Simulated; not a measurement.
The system is ZrGa3.

```
CELL_PARAMETERS angstrom
-1.98550 1.98550 4.36450
1.98550 -1.98550 4.36450
1.98550 1.98550 -4.36450
ATOMIC_POSITIONS crystal
Zr 0.00000 0.00000 0.00000
Ga 0.25000 0.75000 0.50000
Ga 0.75000 0.25000 0.50000
Ga 0.50000 0.50000 0.00000
```

* Program: an electronic-structure code
* Task: relaxation of cell and atoms
* Functional: PBE
* Potentials or basis: built-in PAW
* Cutoff: 420 eV (not typed: the program's choice for these potentials)
* k mesh: 9 × 9 × 9
* Occupations: fermi-dirac, width 0.05 eV
* Spin: no spin polarisation

At the start: volume 17.21 Å³/atom.

Problem. Where does the relaxation end?

Solution. It ends after 5 steps and the volume is 17.61 Å³/atom (+2.3 %); space group I4/mmm (No. 139, to 0.05 Å).

The path:
```csv
step,energy change (eV),largest force (eV/Å),volume (Å³)
1,0.0000,0.0000,68.82
2,-0.0903,0.0000,71.11
3,-0.0935,0.0000,70.75
4,-0.0942,0.0000,70.43
5,-0.0947,0.0000,70.43
```

Final structure:
```yaml
crystal:
  lattice:
    - [-1.95885, 1.95885, 4.58877]
    - [1.95885, -1.95885, 4.58877]
    - [1.95885, 1.95885, -4.58877]
  atoms:
    - { symbol: Zr, position: [0.00000, 0.00000, 0.00000] }
    - { symbol: Ga, position: [0.25000, 0.75000, 0.50000] }
    - { symbol: Ga, position: [0.75000, 0.25000, 0.50000] }
    - { symbol: Ga, position: [0.50000, 0.50000, 0.00000] }
```

Caveat: the plane-wave basis is chosen anew once the cell has moved, so the energies of steps on either side of that aren't comparable.

Time and hardware: the PBE cell relaxation behind this (4 atoms in its input) took 25 s on 2 threads of Arm Neoverse V2, with a peak memory of 0.46 GiB. The command was `dft run input.yaml --threads 2 --pin off --max-ram 5632MiB --backend cpu --events-out ev --progress --plain --runs-dir out`. The host was shared, and the program was a development build.
